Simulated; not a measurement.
Geometry optimisation: input, command and trajectory.

```yaml
crystal:
  lattice:
    - [3.001978806, 0.0, 0.0]
    - [-1.500989403, 2.5997899076, 0.0]
    - [0.0, 0.0, 5.6016181989]
  atoms:
    - { symbol: Ag, position: [0.666666666, 0.333333334, 0.3076427306] }
    - { symbol: Ag, position: [0.333333334, 0.666666666, 0.6923572694] }
    - { symbol: F, position: [0.0, 0.0, 0.0] }
basis:
  ecutwfc: 420
kpoints:
  mp_grid: { grid: [18, 18, 8] }
hamiltonian:
  xc: pbe
  dispersion: d3bj
scf:
  occupations: { method: gaussian, width: 0.1 }
output:
  forces: true
  stress: true
  eigenvalues: true
relax:
  adjacent_minimum: "off"
  f_tol: 0.008
  max_steps: 40
  cell: { stress_tol: 0.015, fix: [c, angles] }
```

```bash
dft run input.yaml --threads 1 --pin off --max-ram 1331MiB --backend cpu --events-out ev --progress --plain --runs-dir out
```

All numbers below come from an electronic-structure code, DFT PBE+D3(BJ), scalar-relativistic, plane waves, PAW.

Of 6 frames 5 are shown, positions in Å and forces in eV/Å; the SCF threshold varies from step to step. Steps run on the plane waves of an earlier cell, with a Pulay correction in the pressure. The basis is chosen afresh for the last frame, the zero of the energies, and at times for earlier ones too; energy and pressure step there, also at an unchanged geometry.

```xyz
3
Lattice="3.0020 0.0000 0.0000 -1.5010 2.5998 0.0000 0.0000 0.0000 5.6016" Properties=species:S:1:pos:R:3:forces:R:3 pbc="T T T" step=1 free_energy_over_end_meV_per_atom=0.89 pressure_GPa=2.66
Ag    1.5010    0.8666    1.7233    0.0000    0.0000   -0.0069
Ag    0.0000    1.7332    3.8783    0.0000    0.0000    0.0069
F     0.0000    0.0000    0.0000    0.0000    0.0000    0.0000
3
Lattice="3.0296 0.0000 0.0000 -1.5148 2.6237 0.0000 0.0000 0.0000 5.6016" Properties=species:S:1:pos:R:3:forces:R:3 pbc="T T T" step=2 free_energy_over_end_meV_per_atom=0.75 pressure_GPa=0.91
Ag    1.5148    0.8746    1.7200    0.0000    0.0000    0.0555
Ag    0.0000    1.7491    3.8816    0.0000    0.0000   -0.0555
F     0.0000    0.0000    0.0000    0.0000    0.0000    0.0000
3
Lattice="3.0235 0.0000 0.0000 -1.5118 2.6185 0.0000 0.0000 0.0000 5.6016" Properties=species:S:1:pos:R:3:forces:R:3 pbc="T T T" step=3 free_energy_over_end_meV_per_atom=0.48 pressure_GPa=1.29
Ag    1.5118    0.8728    1.7234    0.0000    0.0000   -0.0004
Ag    0.0000    1.7456    3.8782    0.0000    0.0000    0.0004
F     0.0000    0.0000    0.0000    0.0000    0.0000    0.0000
3
Lattice="3.0235 0.0000 0.0000 -1.5118 2.6185 0.0000 0.0000 0.0000 5.6016" Properties=species:S:1:pos:R:3:forces:R:3 pbc="T T T" step=4 free_energy_over_end_meV_per_atom=0.00 pressure_GPa=1.34
Ag    1.5118    0.8728    1.7234    0.0000    0.0000   -0.0002
Ag    0.0000    1.7456    3.8782    0.0000    0.0000    0.0002
F     0.0000    0.0000    0.0000    0.0000    0.0000    0.0000
3
Lattice="3.0244 0.0000 0.0000 -1.5122 2.6192 0.0000 0.0000 0.0000 5.6016" Properties=species:S:1:pos:R:3:forces:R:3 pbc="T T T" step=6 free_energy_over_end_meV_per_atom=0.00 pressure_GPa=1.29
Ag    1.5122    0.8731    1.7234    0.0000    0.0000    0.0000
Ag    0.0000    1.7461    3.8782    0.0000    0.0000    0.0000
F     0.0000    0.0000    0.0000    0.0000    0.0000    0.0000
```

Spin polarisation was left out, and a magnetic state may lie lower.

Time and hardware: the PBE+D3(BJ) cell relaxation behind this (3 atoms in its input) took 84 s of wall time on one thread (processor not recorded). The program was a development build.
